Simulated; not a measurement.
Runs of the program on HfS2. Symmetry: P-3m1, No. 164, trigonal system. Conventional cell: a = 3.640 Å, b = 3.640 Å, c = 6.056 Å, α = 90.00°, β = 90.00°, γ = 120.00°. Around Hf (site symmetry -3m) lie 6 S at 2.54 Å. S (site symmetry 3m) is surrounded by 3 Hf at 2.54 Å. The cell is a database's computed one.

| task | level | spin | cell | k mesh | cutoff (eV) | smearing | points for each segment of the path | atoms under strain | gap on the mesh (eV) | pressure (GPa) | relaxed volume (Å³/atom) | largest force (eV/Å) |
| --- | --- | --- | --- | --- | --- | --- | --- | --- | --- | --- | --- | --- |
| relaxation of cell and atoms | BLYP | off | relaxed | 8 × 8 × 5 | 420 | fermi-dirac 0.05 eV | - | - | 1.49 | 0.0 | (b) | - |
| band structure | LDA | off | as given | 8 × 8 × 5 | 420 | fermi-dirac 0.05 eV | 14 | - | 1.04 | -3.9 | - | 0.21 |
| band structure | PBE | off | as given | 8 × 8 × 5 | 420 | fermi-dirac 0.05 eV | 14 | - | 1.20 | 1.9 | - | 0.22 |
| elastic constants | PBE | off | as given | 6 × 6 × 4 | 420 | fixed | - | relaxed | 1.16 | 1.0 | - | - |
| single point | PBE | off | as given | 8 × 8 × 5 | 420 | gaussian 0.03 eV | - | - | 1.20 | 1.9 | - | 0.22 |
| band structure | PBE | SOC, no magnetisation | as given | 6 × 6 × 4 | 420 | fermi-dirac 0.05 eV | 14 | - | 1.15 | 1.8 | - | 0.20 |
| single point | PBE | off | as given | 8 × 8 × 5 | 420 | gaussian 0.011 eV | - | - | 1.20 | 1.9 | - | 0.22 |
| single point | PBE | off | as given | 8 × 8 × 5 | 420 | gaussian 0.029 eV | - | - | 1.20 | 1.9 | - | 0.22 |
| relaxation of cell and atoms | BLYP+D4 | off | relaxed | 8 × 8 × 5 | 420 | fermi-dirac 0.05 eV | - | - | 0.98 | 0.0 | 22.31 | - |
| band structure | r2SCAN | off | as given | 8 × 8 × 5 | 500 | fermi-dirac 0.05 eV | 14 | - | 1.52 | 0.7 | - | 0.07 |
| relaxation of cell and atoms | PBE | off | relaxed | 8 × 8 × 5 | 420 | fermi-dirac 0.05 eV | - | - | (a) | 0.0 | 26.40 | - |
| elastic constants | LDA | off | as given | 6 × 6 × 4 | 420 | fixed | - | relaxed | 1.09 | -2.8 | - | - |

Alike in all rows: potentials or basis built-in PAW.

Estimate the missing entries.

(a) 1.26; (b) 35.18.

Caveats: spin-orbit coupling is left out, which moves the levels of the heavy elements (some runs); this functional lacks dispersion, which binds the layers, so the pressure and a relaxed spacing across them are unreliable (some runs); odd divisions of the mesh miss points on the zone boundary, where band edges often lie, so the gap on the mesh can be too wide (some runs); the PAW data sets come from PBE, with cores solved anew for the run's functional, which leaves a small shift of forces and pressure (some runs); the plane-wave basis is chosen anew once the cell has moved, so the energies of steps on either side of that aren't comparable (some runs); the volume moved by over 15 % (some runs); this functional lacks dispersion, which binds the layers, so the pressure and a relaxed spacing across them are unreliable, and here the layers came unbound (some runs).

A k mesh can miss the band edges, and rows without SOC leave out spin-orbit coupling on Hf.

Time and hardware: 12 timed runs behind this (inputs of 3 atoms) needed 6.4 s to 2.8 min of wall time each (median 41 s), on 2 threads of Intel Xeon at 2.5 GHz (Skylake/Cascade Lake). Of these: PBE single point (3 runs), 6.4 to 8.5 s each; PBE band structure, 14 s; BLYP+D4 cell relaxation, 53 s; PBE band structure with spin-orbit coupling, 81 s; PBE cell relaxation, 88 s; BLYP cell relaxation, 2.8 min. Launch command: `dft run input.yaml --threads 2 --pin off --max-ram 5632MiB --backend cpu --events-out ev --progress --plain --runs-dir out`. Each time covers all that its run computed. The hosts were shared, so the times are rough. The program was a development build.
